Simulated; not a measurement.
**Magnetic orders of KCrO$_{2}$**

Method: DFT PBE+U, scalar-relativistic, plane waves, PAW.

```
K Cr O
1.0
     1.52212    0.87880    5.96407
    -1.52212    0.87880    5.96407
     0.00000   -1.75760    5.96407
K Cr O
1 1 2
Direct
  0.00000 0.00000 0.00000
  0.50000 0.50000 0.50000
  0.22410 0.22410 0.22410
  0.77590 0.77590 0.77590
```

- plane-wave cutoff: 420 eV
- Γ-centred k-mesh: 12×12×12
- occupation rule: Gaussian smearing, 0.05 eV
- U_eff on Löwdin-orthogonalised atomic d orbitals: Cr 5 eV
- list of starting moments (μB, in atom order): 0 3 0 0
- check for lower electronic states after the SCF: on

All runs keep this geometry, which isn't relaxed for the lowest state (largest force there 0.173 eV/Å, pressure 7.0 GPa) and needn't be a stable compound; relaxing each order can shift differences of a few meV. A propagation vector, in units of the reciprocal vectors, doubles the cell, which takes an equally dense mesh. Site moments are spin moments in atom-centred spheres that scale with the neighbour distance. The states are those that the runs reached from these starts; a lower one can exist.

Question: Starts tried: ferromagnetic; antiferromagnetic, doubled cell, propagation vector (0, 0, 1/2). Which state comes out lowest, and what are the moments?

Answer: The lowest state is ferromagnetic, reached from the start “ferromagnetic”, with site moments (μB) Cr +2.56, O -0.06 (×2). 

```tsv
start	ends	energy above lowest (meV/atom)	site moments (μB)	gap on mesh (eV)	P (GPa)
ferromagnetic	ferromagnetic	0.00	Cr +2.56, O -0.06 (×2)	3.25	7.0
antiferromagnetic, doubled cell, propagation vector (0, 0, 1/2)	antiferromagnetic	2.44	Cr +2.53, Cr -2.53	3.64	6.7
```

Cost: 2 runs of about 3.5 core-minutes in all, on Arm Neoverse V2 (shared hosts).